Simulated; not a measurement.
Where the states of CdCl2 lie

```yaml
crystal:
  lattice:
    - [1.92673, 1.11240, 5.81921]
    - [-1.92673, 1.11240, 5.81921]
    - [0.00000, -2.22479, 5.81921]
  atoms:
    - { symbol: Cd, position: [0.00000, 0.00000, 0.00000] }
    - { symbol: Cl, position: [0.75000, 0.75000, 0.75000] }
    - { symbol: Cl, position: [0.25000, 0.25000, 0.25000] }
```

The cell is COD entry 1011332, as deposited and not checked against the literature; nothing was relaxed. It is an old determination, and later ones may differ.

Level of theory: DFT, PBE, all-electron LAPW, scalar-relativistic.

Sampling and basis: a Γ-centred 9×9×9 k mesh, Fermi–Dirac smearing of 0.01 eV, basis error target 0.5 meV/atom, no spin polarisation.

States per eV and cell, averaged over 0.6 eV, from -3.5 to 3.5 eV, with energies (bin centres) from the valence-band top; empty bins are left out. The partial columns, the largest 4 alone, are projections on Löwdin-orthogonalised atomic shells (those that the program's projection atoms carry: the occupied ones and, for some elements, an empty d or f shell; other empty shells have no column), summed over atoms of an element. Weights on diffuse s and p shells depend on that basis and aren't pure angular character.

| E (eV) | total | Cl 3p | Cd 5s | Cd 4d | Cl 3s |
| --- | --- | --- | --- | --- | --- |
| -3.3 | 2.54 | 1.71 | 0.67 | 0.08 | 0.06 |
| -2.7 | 1.85 | 1.55 | 0.17 | 0.04 | 0.05 |
| -2.1 | 2.22 | 2.09 | 0.01 | 0.05 | 0.01 |
| -1.5 | 4.24 | 4.05 | 0.02 | 0.06 | 0.01 |
| -0.9 | 3.38 | 3.24 | 0.01 | 0.08 | 0.01 |
| -0.3 | 5.77 | 5.43 | 0.00 | 0.30 | 0.00 |
| 3.3 | 0.00 | 0.00 | 0.00 | 0.00 | 0.00 |

Which of the resolved shells contributes most in the top eV of the valence band?

Cl 3p, with 95 % of all states there; Cd 4d follows with 5 %.

Where is the centre of the filled Cd 4d states between -12 eV and the top of the filled states?

-6.04 eV from the valence-band top.

Time and hardware: the run behind this (3 atoms in its input) took 48 s (wall time) on one thread (processor not recorded). The program was a development build.
